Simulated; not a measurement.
# Relaxation of CaCuSb

The start is CaCuSb, a crystal from a database, its volume scaled a little. Where does it settle when we relax cell and atoms at 5 GPa, and what is it like there?

All numbers below are computed with an electronic-structure code (DFT, PBE, no spin polarisation, plane waves, PAW).

**1. The cell**

It takes space group P6_3/mmc (No. 194, hexagonal). The conventional cell has a = 4.492 Å, b = 4.492 Å, c = 8.220 Å, α = 90.00°, β = 90.00°, γ = 120.00°. Ca (site symmetry -3m) has 6 Sb at 3.31 Å and 6 Cu at 3.31 Å as nearest neighbours. Sb (site symmetry -6m2) is surrounded by 3 Cu at 2.59 Å. Cu (site symmetry -6m2) has 3 Sb at 2.59 Å as nearest neighbours.

Coordinates:

```cif
data_structure
_symmetry_space_group_name_H-M 'P 1'
_symmetry_Int_Tables_number 1
_cell_length_a 4.4916
_cell_length_b 4.4916
_cell_length_c 8.2203
_cell_angle_alpha 90.000
_cell_angle_beta 90.000
_cell_angle_gamma 120.000
_cell_volume 143.62
loop_
_atom_site_label
_atom_site_type_symbol
_atom_site_fract_x
_atom_site_fract_y
_atom_site_fract_z
_atom_site_occupancy
Ca1 Ca 0.00000 0.00000 0.00000 1
Ca2 Ca 0.00000 0.00000 0.50000 1
Sb1 Sb 0.33330 0.66670 0.75000 1
Sb2 Sb 0.66660 0.33330 0.25000 1
Cu1 Cu 0.33330 0.66670 0.25000 1
Cu2 Cu 0.66660 0.33330 0.75000 1
```

It starts from an earlier solution of the starting cell (checkpoint.read).

**2. The relaxation**

input.yaml

```yaml
crystal:
  lattice:
    - [4.491604, 0.0, 0.0]
    - [-2.245802, 3.889844, 0.0]
    - [0.0, 0.0, 8.220311]
  atoms:
    - { symbol: Ca, position: [0.0, 0.0, 0.0] }
    - { symbol: Ca, position: [0.0, 0.0, 0.5] }
    - { symbol: Sb, position: [0.3333, 0.6667, 0.75] }
    - { symbol: Sb, position: [0.6666, 0.3333, 0.25] }
    - { symbol: Cu, position: [0.3333, 0.6667, 0.25] }
    - { symbol: Cu, position: [0.6666, 0.3333, 0.75] }
  symmetry: { tolerance: 0.0003 }
kpoints:
  mp_grid: { grid: [9, 9, 4], shift: [0, 0, 0] }
magnetization:
  spin_polarized: false
scf:
  occupations: { method: fermi_dirac }
  lower_state_search: "off"
hamiltonian:
  pseudopotentials: { kind: paw }
  xc: pbe
basis:
  ecutwfc: 420
  fft_grid_basis: typed
relax:
  max_steps: 80
  cell: { p_target: 5.0 }
output:
  forces: true
  stress: true
  eigenvalues: true
  bader: true
  populations: true
  elf: true
  write_potential: true
  volumetric_format: npy
  dos:
    e_range: [-12, 8]
    de: 0.05
    projected: { site_lists: { Ca: [Ca], Cu: [Cu], Sb: [Sb] } }
  write_density: true
checkpoint:
  read: saved_state
```

Run with:

```bash
$ dft run input.yaml --threads 2 --pin off --max-ram 3584MiB --backend cpu --events-out ev --progress --plain --runs-dir out
```

The log of the run, shortened:

```text
Warning: the atoms were moved onto the symmetric positions of the space group found under crystal.symmetry.tolerance 3.0e-4 (fractional; no operation is sought that the atoms, as they stand in a round, miss by more than twice it, and no atom is moved by as much as it), and the run uses [...]
Warning: checkpoint.read: basis.xc_grid differs: saved 1, current 2 (points along each axis for each point of the dense box; where the key is left out runs that use forces, runs that use the stress, dielectric runs by a finite field, finite-displacement phonons, runs of [...]
Warning: RAYON_NUM_THREADS=2 ignored (pool sized by the plan → 2); use --threads N
[...]
Pseudopotentials: kind: paw
Pseudopotential: Ca, paw, valence charge 10, recommended cutoff 420 eV (normal), Ca.paw
Pseudopotential: Sb, paw, valence charge 15, recommended cutoff 420 eV (normal), Sb.paw
Pseudopotential: Cu, paw, valence charge 19, recommended cutoff 420 eV (normal), Cu.paw
Functional definition: PBE
[...]
Crystal: 6 atoms, lattice volume = 143.622 Å³
Basis set: ecut = 420 eV, 2805 PW (Γ), exchange–correlation on 64×64×120 points (8 copies of the dense FFT grid, shifted against one another)
Bands: 53, of which v1, the nominal top of the filled ones, is band 44 counted from 1 (43 counted from 0)
Symmetry: 24 space group operations
Space group: P63/mmc (ITA 194), of the structure as read, at distance tolerance 1.6e-3 Å
k-points: 36 of 324
[...]
SCF iter   1: F=—  HF=-29857.114323 eV  |F-HF|=—  |Δ(HF+E_count)|=         —  Δρ=6.30e-4  dr2=5.40e-4  ethr=2.70e-6  ⟨swp⟩=2.8  Hψ=12532  notcnv=0
[...]
relax step   1: F+E_penalty+E_count = -29857.11459755 eV  Δ(F+E_penalty+E_count) = +0.000e0 eV  max|allowed force component| = 1.449e-16 eV/Å  Δτ_max = 0.0000 Å  P = -0.628 GPa  Ω = 143.622 Å³  (6 SCF iters, dr2 threshold 1.00e-7 eV, accepted)
[...]
relax step   2: F+E_penalty+E_count = -29856.87456895 eV  Δ(F+E_penalty+E_count) = +2.400e-1 eV  max|allowed force component| = 2.991e-16 eV/Å  Δτ_max = 0.0000 Å  P = +6.557 GPa  Ω = 128.513 Å³  energy of the carried Pulay correction = +3.609e-3 eV  (7 SCF iters, dr2 threshold 6.00e-7 eV, accepted)
[...]
SCF iter   4: F=—  HF=-29856.958406 eV  |F-HF|=—  |Δ(HF+E_count)|=   1.33e-4  Δρ=2.57e-4  dr2=1.26e-4  ethr=7.87e-7  ⟨swp⟩=2.0  Hψ=2288  notcnv=0
```

**3. More of the same log**

Output, continued:

```text
SCF iter   5: F=—  HF=-29856.958403 eV  |F-HF|=—  |Δ(HF+E_count)|=   3.08e-6  Δρ=7.31e-5  dr2=8.33e-6  ethr=1.43e-7  ⟨swp⟩=2.0  Hψ=2477  notcnv=0
SCF iter   6: F=-29856.958401 eV  HF=-29856.958401 eV  |F-HF|=5.76e-8  |Δ(HF+E_count)|=   1.37e-6  Δρ=1.57e-5  dr2=3.75e-7  ethr=6.82e-10  ⟨swp⟩=10.8  Hψ=15697  notcnv=0
SCF 3 converged in 6 iterations: F = -29856.958401 eV  dr2 = 3.75e-7
relax step   3: F+E_penalty+E_count = -29856.95840142 eV  Δ(F+E_penalty+E_count) = -8.383e-2 eV  max|allowed force component| = 1.079e-16 eV/Å  Δτ_max = 0.0000 Å  P = +4.850 GPa  Ω = 130.719 Å³  energy of the carried Pulay correction = +3.015e-3 eV  (6 SCF iters, dr2 threshold 6.00e-7 eV, accepted)
Crystal: 6 atoms, lattice volume = 130.300 Å³
Basis set: ecut = 420 eV, 2575 PW (Γ), exchange–correlation on 64×64×120 points (8 copies of the dense FFT grid, shifted against one another)
iter 1 solved again at ethr=7.39e-7 eV; its pass at ethr=3.10e-3 eV (dr2=6.50e-4 eV) is discarded
SCF iter   1: F=—  HF=-29856.946086 eV  |F-HF|=—  |Δ(HF+E_count)|=         —  Δρ=6.51e-4  dr2=6.77e-4  ethr=7.39e-7  ⟨swp⟩=2.1  Hψ=8497  notcnv=0
preconditioner: auto → Resta (q_TF=auto, 2.556 Å⁻¹)  ε∞=5.0  [insulator: Δε(μ)=0.309 eV  Ē_g=11.248 eV  σ=0.100 eV  W_gap=0.58  n_scr=36 (ndim 8)  ℏωp=22.5 eV  f_vac=0.000  D(μ)=0.41/eV (n_scr^D=0)  ε∞_Penn≈5.0]
SCF iter   2: F=—  HF=-29856.945967 eV  |F-HF|=—  |Δ(HF+E_count)|=   1.19e-4  Δρ=2.09e-4  dr2=6.54e-5  ethr=7.39e-7  ⟨swp⟩=2.0  Hψ=2432  notcnv=0
SCF iter   3: F=—  HF=-29856.945954 eV  |F-HF|=—  |Δ(HF+E_count)|=   1.31e-5  Δρ=1.22e-4  dr2=3.77e-5  ethr=7.43e-8  ⟨swp⟩=2.0  Hψ=3491  notcnv=0
SCF iter   4: F=—  HF=-29856.945946 eV  |F-HF|=—  |Δ(HF+E_count)|=   7.15e-6  Δρ=3.91e-5  dr2=1.41e-6  ethr=4.29e-8  ⟨swp⟩=2.0  Hψ=2521  notcnv=0
iter 5 did not close the SCF: its close was put off for the readings that it lacked (scf_convergence_deferred on its scf_iter line)
SCF iter   5: F=-29856.945947 eV  HF=-29856.945947 eV  |F-HF|=2.63e-8  |Δ(HF+E_count)|=   1.26e-7  Δρ=5.89e-6  dr2=4.58e-8  ethr=1.60e-9  ⟨swp⟩=2.0  Hψ=2566  notcnv=0
SCF iter   6: F=-29856.945947 eV  HF=-29856.945947 eV  |F-HF|=2.36e-9  |Δ(HF+E_count)|=   1.82e-8  Δρ=2.46e-6  dr2=9.18e-9  ethr=5.21e-11  ⟨swp⟩=7.0  Hψ=12971  notcnv=0
SCF 4 converged in 6 iterations: F = -29856.945947 eV  dr2 = 9.18e-9
relax step   4: F+E_penalty+E_count = -29856.94594660 eV  Δ(F+E_penalty+E_count) = +1.245e-2 eV  max|allowed force component| = 1.804e-16 eV/Å  Δτ_max = 0.0000 Å  P = +4.986 GPa  Ω = 130.300 Å³  energy of the carried Pulay correction = +3.108e-3 eV  (6 SCF iters, dr2 threshold 2.28e-7 eV, accepted)
Basis set: ecut = 420 eV, 2575 PW (Γ), exchange–correlation on 60×60×108 points (8 copies of the dense FFT grid, shifted against one another)
Initial wavefunctions: pseudopotential atomic-orbital guess (no wavefunctions were taken with the density)
iter 1 solved again at ethr=1.04e-6 eV; its pass at ethr=3.10e-3 eV (dr2=9.15e-4 eV) is discarded
SCF iter   1: F=—  HF=-29856.942453 eV  |F-HF|=—  |Δ(HF+E_count)|=         —  Δρ=1.39e-4  dr2=3.75e-6  ethr=1.04e-6  ⟨swp⟩=3.1  Hψ=13152  notcnv=0
preconditioner: auto → Resta (q_TF=auto, 2.556 Å⁻¹)  ε∞=5.0  [insulator: Δε(μ)=0.314 eV  Ē_g=11.256 eV  σ=0.100 eV  W_gap=0.59  n_scr=36 (ndim 8)  ℏωp=22.5 eV  f_vac=0.000  D(μ)=0.40/eV (n_scr^D=0)  ε∞_Penn≈5.0]
SCF iter   2: F=—  HF=-29856.942445 eV  |F-HF|=—  |Δ(HF+E_count)|=   7.74e-6  Δρ=1.32e-4  dr2=1.25e-5  ethr=4.27e-9  ⟨swp⟩=2.0  Hψ=3499  notcnv=0
SCF iter   3: F=—  HF=-29856.942446 eV  |F-HF|=—  |Δ(HF+E_count)|=   9.99e-7  Δρ=3.19e-5  dr2=1.67e-7  ethr=4.27e-9  ⟨swp⟩=2.0  Hψ=3490  notcnv=0
SCF iter   4: F=—  HF=-29856.942446 eV  |F-HF|=—  |Δ(HF+E_count)|=   2.17e-7  Δρ=3.96e-6  dr2=5.41e-9  ethr=1.90e-10  ⟨swp⟩=2.0  Hψ=3497  notcnv=0
SCF iter   5: F=—  HF=-29856.942446 eV  |F-HF|=—  |Δ(HF+E_count)|=   3.90e-8  Δρ=1.27e-6  dr2=9.49e-10  ethr=6.14e-12  ⟨swp⟩=2.0  Hψ=3516  notcnv=0
SCF iter   6: F=-29856.942446 eV  HF=-29856.942446 eV  |F-HF|=4.00e-11  |Δ(HF+E_count)|=  6.15e-10  Δρ=1.97e-7  dr2=3.86e-11  ethr=1.00e-12  ⟨swp⟩=6.1  Hψ=10009  notcnv=0
SCF 5 converged in 6 iterations: F = -29856.942446 eV  dr2 = 3.86e-11
relax step   5: F+E_penalty+E_count = -29856.94244619 eV  Δ(F+E_penalty+E_count) = +3.500e-3 eV  max|allowed force component| = 3.346e-16 eV/Å  Δτ_max = 0.0000 Å  P = +4.993 GPa  Ω = 130.300 Å³  stress off target by 3.48e-2 GPa  SCF on the basis re-selected at this cell (its energy is not comparable with the rows above)  (6 SCF iters)
basis re-selected at this cell: Δ(F+E_penalty+E_count) = +3.500e-3 eV, ΔP = +0.007 GPa vs the last step (what re-selecting the basis moved, of the pressure what is left beyond the Pulay correction that the steps carried, after the strain that the cell walked since its last selection, with what the two solves' SCF thresholds leave and, on support functions, any second-order correction that the steps lacked; it is no measure of the basis error at this ecutwfc). The dense FFT grid was sized anew with the basis: this SCF ran on 30×30×54 points, the steps before it on 32×32×60, so part of this shift can come from that change (see relax.cell in the input reference). This SCF's stress stands 3.48e-2 GPa from its target on what of the cell is left free (relax.cell.stress_tol is 5.00e-2 GPa) and its largest allowed force component is 3.35e-16 eV/Å (relax.f_tol is 1.00e-2 eV/Å): within both
SCF converged after 6 iterations
Free energy (F): -29856.942446 eV
Harris-Foulkes:  -29856.942446 eV  (|F-HF|=4.00e-11)
Internal energy: -29856.926922 eV  (E = F + TS)
E sigma→0 (E₀):  -29856.934684 eV
Entropy (-TS):   -0.015524 eV (-2.587 meV/atom)
Fermi energy:    11.514227 eV
--- Per-component energies (eV) ---
  E_band       = -1434.818603
  E_kinetic    = 1579.869068
  E_local      = -15224.579422  (includes V_loc(G=0)·N_el)
  E_nonlocal   = 1641.532681
  E_hartree    = 6690.496645
  E_xc         = -733.565245
  E_vxc        = -770.457899  (∫ρ·V_xc dr)
  E_paw        = -14204.363372  (= ΣΔE_a)
  E_vpaw       = -2042.176289  (= ΣTr[D̂ρ^β])
  E_aug_tail   = 0.000546  (compensation charges beyond the density's cutoff)
  E_ewald      = -9606.317823
  E_smearing   = -0.015524  (= −TS)
  E_closure    = 0.000000  (closes the sum)
  Σ components = -29856.942446   (vs F -29856.942446, Δ=0.00e0)
--- Forces (eV/Å), atoms counted from 1 ---
  atom   1  Ca     0.00000000     0.00000000    -0.00000000
  atom   2  Ca     0.00000000     0.00000000     0.00000000
  atom   3  Sb     0.00000000    -0.00000000     0.00000000
  atom   4  Sb    -0.00000000     0.00000000    -0.00000000
  atom   5  Cu     0.00000000    -0.00000000    -0.00000000
  atom   6  Cu     0.00000000     0.00000000     0.00000000
  max |Σ_I F_I| component: 1.11e-16 eV/Å
--- Stress (GPa, compression-positive) ---
        5.007045       0.000000      -0.000000
        0.000000       5.007045       0.000000
       -0.000000       0.000000       4.965206
  P = ⅓ Tr σ = 4.9931 GPa (49.931 kbar)
--- Band table (eV; the first three rows and the last of 36) ---
  k-point 0: bands = ["-101.5421", "-101.5421", "-58.9633", "-58.9633", "-58.9633", "-58.9633", "-58.8469", "-58.8469", "-29.7509", "-29.7448", "-17.2484", "-17.2484", "-17.2476", "-17.2476", "-17.2117", "-17.2117", "-17.2112", "-17.2112", "-17.2052", "-17.2046", "-10.8982", "-10.7867", "-10.7736", "-10.7736", "-10.7620", "-10.7620", "0.5128", "1.3793", "6.7465", "7.1934", "7.1934", "7.3869", "7.3869", "8.1184", "8.1670", "8.1670", "8.3095", "8.3095", "8.5252", "10.6648", "10.6648", "10.8594", "11.9192", "11.9192", "12.5176", "12.5208", "12.9645", "12.9645", "13.2745", "13.9106", "13.9106", "15.1458", "15.1458"]
  k-point 1: bands = ["-101.5421", "-101.5421", "-58.9633", "-58.9633", "-58.9633", "-58.9633", "-58.8469", "-58.8469", "-29.7500", "-29.7457", "-17.2482", "-17.2482", "-17.2477", "-17.2477", "-17.2116", "-17.2116", "-17.2112", "-17.2112", "-17.2051", "-17.2047", "-10.8821", "-10.8033", "-10.7719", "-10.7719", "-10.7637", "-10.7637", "0.6189", "1.2251", "7.0539", "7.2212", "7.2212", "7.3579", "7.3579", "8.0264", "8.1863", "8.1863", "8.2865", "8.2865", "8.6347", "10.0828", "10.7889", "10.7889", "11.6184", "11.6184", "12.5845", "12.6856", "13.1073", "13.1073", "13.8745", "14.2025", "14.2025", "14.4185", "14.4185"]
  k-point 2: bands = ["-101.5421", "-101.5421", "-58.9633", "-58.9633", "-58.9633", "-58.9633", "-58.8469", "-58.8469", "-29.7479", "-29.7479", "-17.2480", "-17.2480", "-17.2480", "-17.2480", "-17.2114", "-17.2114", "-17.2114", "-17.2114", "-17.2049", "-17.2049", "-10.8429", "-10.8429", "-10.7678", "-10.7678", "-10.7678", "-10.7678", "0.8991", "0.8991", "7.2890", "7.2890", "7.2890", "7.2890", "7.6658", "7.6658", "8.2347", "8.2347", "8.2347", "8.2347", "9.0931", "9.0931", "11.1362", "11.1362", "11.1362", "11.1362", "12.7070", "12.7070", "13.5317", "13.5317", "13.5317", "13.5317", "14.6108", "14.6108", "15.3504"]
  k-point 35: bands = ["-101.5421", "-101.5421", "-58.9633", "-58.9633", "-58.9632", "-58.9632", "-58.8469", "-58.8469", "-29.7456", "-29.7456", "-17.2473", "-17.2473", "-17.2467", "-17.2467", "-17.2129", "-17.2129", "-17.2121", "-17.2121", "-17.2012", "-17.2012", "-10.8268", "-10.8268", "-10.8008", "-10.8008", "-10.7996", "-10.7996", "1.9875", "1.9875", "6.2290", "6.2290", "7.4689", "7.4689", "7.7160", "7.7160", "8.0217", "8.0217", "8.2726", "8.2726", "8.3452", "8.3452", "8.3907", "8.3907", "10.4278", "10.4278", "12.0383", "12.0383", "14.5427", "14.5427", "15.0807", "15.0807", "15.4124", "15.4124", "15.9514"]
--- Relaxed structure (4 steps of the walk, 4 accepted, 1 SCFs on fresh bases) ---
  F+E_penalty+E_count = -29856.94244619 eV   max|allowed force component| = 3.346e-16 eV/Å   (the final SCF, on the basis selected at the relaxed cell)
  cell:  # Å, volume = 130.2999 Å³
    - [4.400717165136439, 6.607360747724644e-34, -1.3765334891093006e-34]
    - [-2.2003585825682195, 3.8111328598783953, 9.266893387003872e-35]
    - [-5.0385261799007e-34, 5.038526179900699e-35, 7.769023800128518]
  atoms:
    - { symbol: Ca, position: [-1.696098773582011e-17, 1.7191582661767497e-34, 1.1185681457914159e-35] }
    - { symbol: Ca, position: [-1.696098773582011e-17, 8.939622984119099e-35, 0.5] }
    - { symbol: Sb, position: [0.33333333333333326, 0.6666666666666665, 0.75] }
    - { symbol: Sb, position: [0.6666666666666665, 0.33333333333333326, 0.25] }
    - { symbol: Cu, position: [0.33333333333333326, 0.6666666666666665, 0.25] }
    - { symbol: Cu, position: [0.6666666666666665, 0.33333333333333326, 0.75] }
--- Löwdin populations: 6 sites ---
  site symbol       q [e]
     0     Ca      8.4706
     1     Ca      8.4706
     2     Sb     16.3367
     3     Sb     16.3367
     4     Cu     18.6776
     5     Cu     18.6776
  spilling = 0.011706 (of n_electrons = 88.000000)
--- Bader charges: 6 sites ---
  site symbol  charge [e]  shift [e]
     0     Ca      1.3334     0.0000
     1     Ca      1.3334     0.0000
     2     Sb     -1.0164     0.0036
     3     Sb     -1.0164     0.0036
     4     Cu     -0.3171     0.0037
     5     Cu     -0.3170     0.0037
  estimated error of the sums over rays = 6.8e-4 e
```

It took 2.1 min on 2 threads of Arm Neoverse N1, shared host; peak memory 0.63 GiB.

The steps of the relaxation:

| step | energy from step 1 (eV/cell) | largest force component (eV/Å) | pressure (GPa) | volume (Å³) |
| --- | --- | --- | --- | --- |
| 1 | 0.0000 | 0.0000 | -0.63 | 143.62 |
| 2 | 0.2400 | 0.0000 | 6.56 | 128.51 |
| 3 | 0.1562 | 0.0000 | 4.85 | 130.72 |
| 4 | 0.1687 | 0.0000 | 4.99 | 130.30 |
| 5 | 0.1722 | 0.0000 | 4.99 | 130.30 |

Step 1 is the start. Step 5 repeats the geometry before on a plane-wave basis chosen anew for that cell, so the energy can jump there without any move; the table keeps such jumps.

| input's cell | before | after | change |
| --- | --- | --- | --- |
| a (Å) | 4.492 | 4.401 | -2.0 % |
| b (Å) | 4.492 | 4.401 | -2.0 % |
| c (Å) | 8.220 | 7.769 | -5.5 % |
| volume (Å³/atom) | 23.94 | 21.72 | -9.3 % |

With a target pressure of 5 GPa the walk minimises the enthalpy, not the energy.

**4. Total and projected density of states**

Counts of states in windows (eV from the Fermi level; tetrahedra), total and projected:

| from | to | total | Cu s | Cu d | Sb p |
| --- | --- | --- | --- | --- | --- |
| -4.5 | -4.0 | 2.00 | 0.02 | 1.17 | 0.67 |
| -4.0 | -3.5 | 6.20 | 0.03 | 4.37 | 1.60 |
| -3.5 | -3.0 | 10.40 | 0.21 | 9.78 | 0.20 |
| -3.0 | -2.5 | 2.46 | 0.11 | 1.59 | 0.55 |
| -2.5 | -2.0 | 2.17 | 0.06 | 0.77 | 1.07 |
| -2.0 | -1.5 | 1.92 | 0.05 | 0.51 | 1.10 |
| -1.5 | -1.0 | 2.42 | 0.02 | 0.51 | 1.58 |
| -1.0 | -0.5 | 0.67 | 0.01 | 0.11 | 0.45 |
| -0.5 | 0.0 | 0.13 | 0.00 | 0.02 | 0.09 |
| 0.0 | 0.5 | 0.36 | 0.05 | 0.01 | 0.04 |
| 0.5 | 1.0 | 1.97 | 0.12 | 0.04 | 0.14 |
| 1.0 | 1.5 | 1.35 | 0.12 | 0.02 | 0.10 |
| 1.5 | 2.0 | 0.73 | 0.11 | 0.02 | 0.06 |
| 2.0 | 2.5 | 2.40 | 0.37 | 0.06 | 0.24 |

The bands computed are complete only to about 2.9 eV above the Fermi level.

**5. Atomic charges**

By element, from the tables in the log (a charge is positive for electrons lost): Löwdin charges also hold the electrons that the projection spills.

| element | atoms | Bader charge (e) | Bader volume (Å³) | Löwdin charge (e) |
| --- | --- | --- | --- | --- |
| Ca | 2 | +1.33 | 13.9 | +1.53 |
| Sb | 2 | -1.02 | 32.8 | -1.34 |
| Cu | 2 | -0.32 | 18.4 | +0.32 |

Löwdin charges rest on a small set of atomic orbitals that misses 1.2 % of the electrons, so they need not add up to the cell's charge and can differ from Bader's even in sign.

**6. Fields in real space**

Maps in the plane spanned by a and b at height 0.750 along c (axes of the input's cell), one cell: a runs left to right (13 points from zero), b bottom to top (13 points), 120° apart. These are the smooth PAW fields, not the true ones near the nuclei.

Valence density. Values in e/Å³, 13 rows by 13 columns:
```
 0.06  0.08  0.12  0.22  0.37  0.55  0.65  0.55  0.37  0.22  0.12  0.08  0.06
 0.08  0.12  0.22  0.43  0.90  1.77  1.77  0.90  0.43  0.22  0.12  0.08  0.07
 0.13  0.22  0.43  1.20  5.02  9.43  5.02  1.20  0.43  0.22  0.13  0.10  0.10
 0.21  0.37  0.90  5.02 18.40 18.40  5.03  0.90  0.37  0.22  0.17  0.15  0.17
 0.32  0.55  1.77  9.43 18.40  9.45  1.77  0.55  0.32  0.27  0.29  0.29  0.27
 0.41  0.65  1.77  5.02  5.03  1.77  0.65  0.41  0.41  0.76  1.16  0.76  0.41
 0.41  0.55  0.90  1.20  0.90  0.55  0.41  0.49  1.93  7.23  7.24  1.93  0.49
 0.32  0.37  0.43  0.43  0.37  0.32  0.41  1.93 17.30 48.10 17.20  1.93  0.40
 0.21  0.22  0.22  0.22  0.22  0.27  0.76  7.23 48.10 48.10  7.23  0.76  0.27
 0.13  0.12  0.12  0.13  0.17  0.29  1.16  7.24 17.20  7.23  1.16  0.29  0.17
 0.08  0.08  0.08  0.10  0.15  0.29  0.76  1.93  1.93  0.76  0.29  0.15  0.10
 0.06  0.06  0.07  0.10  0.17  0.27  0.41  0.49  0.40  0.27  0.17  0.10  0.07
 0.05  0.06  0.08  0.13  0.21  0.32  0.41  0.41  0.32  0.21  0.13  0.08  0.06
```

ELF. Values, 13 rows by 13 columns:
```
0.09 0.20 0.41 0.54 0.48 0.40 0.38 0.40 0.48 0.54 0.41 0.20 0.09
0.23 0.41 0.53 0.41 0.32 0.22 0.22 0.32 0.41 0.53 0.41 0.23 0.16
0.40 0.54 0.41 0.29 0.06 0.01 0.06 0.29 0.41 0.54 0.40 0.29 0.29
0.50 0.48 0.32 0.06 0.00 0.00 0.06 0.32 0.48 0.50 0.35 0.31 0.35
0.51 0.40 0.22 0.01 0.00 0.01 0.22 0.40 0.51 0.28 0.21 0.21 0.28
0.47 0.38 0.22 0.06 0.06 0.22 0.38 0.47 0.21 0.18 0.20 0.18 0.20
0.47 0.40 0.32 0.29 0.32 0.40 0.47 0.19 0.20 0.33 0.33 0.20 0.19
0.51 0.48 0.41 0.41 0.48 0.51 0.21 0.20 0.54 0.86 0.54 0.20 0.21
0.50 0.54 0.53 0.54 0.50 0.28 0.18 0.33 0.86 0.86 0.33 0.18 0.28
0.40 0.41 0.41 0.40 0.35 0.21 0.20 0.33 0.54 0.33 0.20 0.21 0.35
0.23 0.20 0.23 0.29 0.31 0.21 0.18 0.20 0.20 0.18 0.21 0.31 0.29
0.09 0.09 0.16 0.29 0.35 0.28 0.20 0.19 0.21 0.28 0.35 0.29 0.16
0.06 0.09 0.23 0.40 0.50 0.51 0.47 0.47 0.51 0.50 0.40 0.23 0.09
```

Atoms within 0.2 Å of the plane, in fractions of a and b: Sb at (0.33, 0.67), Cu at (0.67, 0.33).

Along short contacts, where the density is least:

| contact | length (Å) | minimum at (fraction) | density (e/Å³) | ELF |
| --- | --- | --- | --- | --- |
| Sb3–Cu6 | 2.541 | 0.53 | 0.406 | 0.41 |

**7. Outcome**

| quantity | value |
| --- | --- |
| moves | 3 |
| largest move | 0.00 Å |
| space group (0.01 Å), before / after | P6_3/mmc / P6_3/mmc |
| cell | a = 4.401 Å, b = 4.401 Å, c = 7.769 Å, α = 90.00°, β = 90.00°, γ = 120.00° |
| volume | 21.72 Å³/atom (-9.3 %) |
| pressure at the end | 4.99 GPa |
| character | metal |
| density of states, mean within 0.25 eV of the Fermi level | 0.17 per eV per cell |
| Bader charges | Ca +1.33, Sb -1.02, Cu -0.32 e |

What this shows: The volume shrank by 9.3 %, and the atoms end where they began within the cell. With 24 symmetry operations imposed, the end may be a saddle point towards distortions that break them. Bands barely cross the Fermi level: a semimetal or poor metal at this level, where functional and spin-orbit coupling decide; within 0.25 eV of the Fermi level the density of states averages 0.17 per eV per cell. By Bader's partition Ca gives up most (+1.33 e) and Sb takes most (-1.02 e).
